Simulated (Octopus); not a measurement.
# CdO (Monteponite) (Fm-3m) in Octopus: equation of state, part 2 of 2

Octopus 16.4. The steps go on from the part before.

**3. Equation of state, PBE, 12.71 Å³/atom (volume scaled by 0.98)**

The input, inp:

```
CalculationMode = gs
UnitsOutput = eV_Angstrom
PeriodicDimensions = 3
ExperimentalFeatures = yes
PseudopotentialSet = pseudodojo_pbe
%LatticeParameters
 1*angstrom | 1*angstrom | 1*angstrom
%
%LatticeVectors
 0 | 2.3337310685 | 2.3337310685
 2.3337310685 | 0 | 2.3337310685
 2.3337310685 | 2.3337310685 | 0
%
%ReducedCoordinates
 "Cd" | 0 | 0 | 0
 "O" | 0.5 | 0.5 | 0.5
%
%Spacing
 0.11787122*angstrom | 0.11787122*angstrom | 0.11787122*angstrom
%
DerivativesOrder = 8
%KPointsGrid
 10 | 10 | 10
%
KPointsUseSymmetries = yes
XCFunctional = gga_x_pbe + gga_c_pbe
SmearingFunction = fermi_dirac
Smearing = 0.05*eV
ExtraStates = 6
Eigensolver = chebyshev_filter
ConvRelDens = 3e-7
MaximumIter = 120
%Output
 density | cube
 elf | cube
 potential | cube
%
```

Potentials or basis: pseudodojo_pbe (PseudoDojo 0.5, PBE).

On the command line:

```bash
$ OMP_NUM_THREADS=1 octopus > out.log
```

Results (log left out):

```
Free energy            : -5220.9199 eV
Band gap on the k mesh : none (metal or under the smearing width)
```

**4. Equation of state, PBE, 13.23 Å³/atom (volume scaled by 1.02)**

inp: that of step 3 with these lines changed.

```diff
@@ -9,5 +9,5 @@
 %LatticeVectors
- 0 | 2.3337310685 | 2.3337310685
- 2.3337310685 | 0 | 2.3337310685
- 2.3337310685 | 2.3337310685 | 0
+ 0 | 2.3650600561 | 2.3650600561
+ 2.3650600561 | 0 | 2.3650600561
+ 2.3650600561 | 2.3650600561 | 0
 %
@@ -18,3 +18,3 @@
 %Spacing
- 0.11787122*angstrom | 0.11787122*angstrom | 0.11787122*angstrom
+ 0.11945357*angstrom | 0.11945357*angstrom | 0.11945357*angstrom
 %
@@ -32,6 +32 @@
 MaximumIter = 120
-%Output
- density | cube
- elf | cube
- potential | cube
-%
```

On the command line:

```bash
$ OMP_NUM_THREADS=1 octopus > out.log
```

It converged, with:

| Quantity | Value |
| --- | --- |
| Free energy | -5220.9510 eV |
| Band gap on the k mesh | none (metal or under the smearing width) |

**5. Equation of state, PBE, 12.45 Å³/atom (volume scaled by 0.96)**

inp: that of step 4 with these lines changed.

```diff
@@ -9,5 +9,5 @@
 %LatticeVectors
- 0 | 2.3650600561 | 2.3650600561
- 2.3650600561 | 0 | 2.3650600561
- 2.3650600561 | 2.3650600561 | 0
+ 0 | 2.3177461075 | 2.3177461075
+ 2.3177461075 | 0 | 2.3177461075
+ 2.3177461075 | 2.3177461075 | 0
 %
@@ -18,3 +18,3 @@
 %Spacing
- 0.11945357*angstrom | 0.11945357*angstrom | 0.11945357*angstrom
+ 0.11706386*angstrom | 0.11706386*angstrom | 0.11706386*angstrom
 %
```

On the command line:

```bash
$ OMP_NUM_THREADS=1 octopus > out.log
```

The run converged. Its results:

```yaml
Free_energy: -5220.8851 eV
Band_gap_on_the_k_mesh: none (metal or under the smearing width)
```

**6. Equation of state, PBE, 13.49 Å³/atom (volume scaled by 1.04)**

inp: that of step 5 with these lines changed.

```diff
@@ -9,5 +9,5 @@
 %LatticeVectors
- 0 | 2.3177461075 | 2.3177461075
- 2.3177461075 | 0 | 2.3177461075
- 2.3177461075 | 2.3177461075 | 0
+ 0 | 2.3804180193 | 2.3804180193
+ 2.3804180193 | 0 | 2.3804180193
+ 2.3804180193 | 2.3804180193 | 0
 %
@@ -18,3 +18,3 @@
 %Spacing
- 0.11706386*angstrom | 0.11706386*angstrom | 0.11706386*angstrom
+ 0.12022927*angstrom | 0.12022927*angstrom | 0.12022927*angstrom
 %
```

Potentials or basis: pseudodojo_pbe (PseudoDojo 0.5, PBE).

On the command line:

```bash
$ OMP_NUM_THREADS=1 octopus > out.log
```

Results (log left out):

```yaml
Free_energy: -5220.9486 eV
Band_gap_on_the_k_mesh: none (metal or under the smearing width)
```

**7. Equation of state, PBE, 12.19 Å³/atom (volume scaled by 0.94)**

inp: that of step 6 with these lines changed.

```diff
@@ -9,5 +9,5 @@
 %LatticeVectors
- 0 | 2.3804180193 | 2.3804180193
- 2.3804180193 | 0 | 2.3804180193
- 2.3804180193 | 2.3804180193 | 0
+ 0 | 2.3015375624 | 2.3015375624
+ 2.3015375624 | 0 | 2.3015375624
+ 2.3015375624 | 2.3015375624 | 0
 %
@@ -18,3 +18,3 @@
 %Spacing
- 0.12022927*angstrom | 0.12022927*angstrom | 0.12022927*angstrom
+ 0.11624520*angstrom | 0.11624520*angstrom | 0.11624520*angstrom
 %
@@ -32 +32,6 @@
 MaximumIter = 120
+%Output
+ density | cube
+ elf | cube
+ potential | cube
+%
```

Potentials or basis: pseudodojo_pbe (PseudoDojo 0.5, PBE).

On the command line:

```bash
$ OMP_NUM_THREADS=1 octopus > out.log
```

out.log:

```text
Running octopus

Version                : 16.4
Optional libraries     :

************************** Calculation Mode **************************
Input: [CalculationMode = gs]
**********************************************************************

Input: [SpinComponents = unpolarized]

******************************* Space ********************************
Octopus will run in 3 dimension(s).
Octopus will treat the system as periodic in 3 dimension(s).
**********************************************************************

Input: [AllElectronType = no]
Input: [PseudopotentialSet = pseudodojo_pbe]
Reading Coordinates from ReducedCoordinates block

****************************** Species *******************************
  Species 'Cd'
    type             : pseudopotential
    file             : 'Cd.upf'
    file format      : UPF2
    valence charge   : 20.0
    atomic number    :  48
    form on file     : kleinman-bylander
    lmax             : 2
    llocal           : -1
    projectors per l : 2
[... 508 lines left out ...]
 etot  = -5.22083543E+03 abs_ev   =  1.45E-04 rel_ev   =  2.45E-07
 ediff =        5.32E-06 abs_dens =  5.27E-06 rel_dens =  2.03E-07
Matrix vector products: 1175
Converged eigenvectors: 0

#  State  KPoint  Eigenvalue [eV]  Occupation    Error
      1       1      -96.959495    2.000000   ( 6.9E-08)
      1       2      -96.959357    2.000000   ( 8.4E-08)
      1       3      -96.959310    2.000000   ( 8.4E-08)
      1       4      -96.959143    2.000000   ( 8.4E-08)
      1       5      -96.959022    2.000000   ( 8.2E-08)
      1       6      -96.958993    2.000000   ( 8.2E-08)
      1      10      -96.958826    2.000000   ( 8.1E-08)
      1       7      -96.958751    2.000000   ( 8.2E-08)
[... 23 lines left out ...]
     19      39       26.967270    0.000000   ( 8.8E-02)
     19      46       27.017223    0.000000   ( 9.3E-02)
     19      21       27.092081    0.000000   ( 7.9E-02)
     19      47       27.968027    0.000000   ( 1.0E-01)
     19      44       28.089240    0.000000   ( 7.8E-02)
     19      30       28.116804    0.000000   ( 9.2E-02)
     19      42       28.334039    0.000000   ( 8.9E-02)
     19      26       28.637152    0.000000   ( 1.0E-01)

Density of states:

---------------------%------------------------------------------------
---------------------%-----------------------------%------------------
---------------------%-----------------------------%%-----------------
---------------------%-----------------------------%%-----------------
---------------------%-----------------------------%%-----------------
---------------------%-----------------------------%%-----------------
---------------------%-----------------------------%%-%---------------
%--------------------%------------------------%----%%%%%------%-------
%--------------------%------------------------%----%%%%%--%-%%%%--%---
%--------------------%------------------------%----%%%%%--%%%%%%%%%%%-
                                                       ^

Fermi energy =     3.713682 eV

**********************************************************************

Info: SCF converged in   13 iterations

** Warning:
**   Some of the states are not fully converged!

Info: Number of matrix-vector products:      15275
Info: Writing output to static/

Info: Finished writing information to 'restart/gs'.

Octopus emitted 18 warnings.
```

What came out:

| Property | Result |
| --- | --- |
| Free energy | -5220.8358 eV |
| Band gap on the k mesh | none (metal or under the smearing width) |

**8. Equation of state, PBE, 13.75 Å³/atom (volume scaled by 1.06)**

inp: that of step 7 with these lines changed.

```diff
@@ -9,5 +9,5 @@
 %LatticeVectors
- 0 | 2.3015375624 | 2.3015375624
- 2.3015375624 | 0 | 2.3015375624
- 2.3015375624 | 2.3015375624 | 0
+ 0 | 2.3955803263 | 2.3955803263
+ 2.3955803263 | 0 | 2.3955803263
+ 2.3955803263 | 2.3955803263 | 0
 %
@@ -18,3 +18,3 @@
 %Spacing
- 0.11624520*angstrom | 0.11624520*angstrom | 0.11624520*angstrom
+ 0.12099508*angstrom | 0.12099508*angstrom | 0.12099508*angstrom
 %
@@ -32,6 +32 @@
 MaximumIter = 120
-%Output
- density | cube
- elf | cube
- potential | cube
-%
```

On the command line:

```bash
$ OMP_NUM_THREADS=1 octopus > out.log
```

Results (log left out):

- Free energy: -5220.9421 eV
- Band gap on the k mesh: none (metal or under the smearing width)

**9. Equation of state, PBE**

Potentials or basis: pseudodojo_pbe (PseudoDojo 0.5, PBE).

No new run: the results of the series are fitted here.

Results:

* Equilibrium volume: 13.35 Å³/atom (rough: see the caveat)
* Bulk modulus: 141 GPa (rough)

Energy against volume, from the lowest point:
```csv
volume (Å³/atom),energy (meV/atom)
12.191,57.60
12.451,32.91
12.710,15.52
12.970,4.92
13.229,0.00
13.488,1.20
13.748,4.44
```

Caveat: the fit is doubtful: noisy points or a state that changes with volume; the number of grid points is fixed, so the spacing changes with the cell, which shifts volumes and moduli.
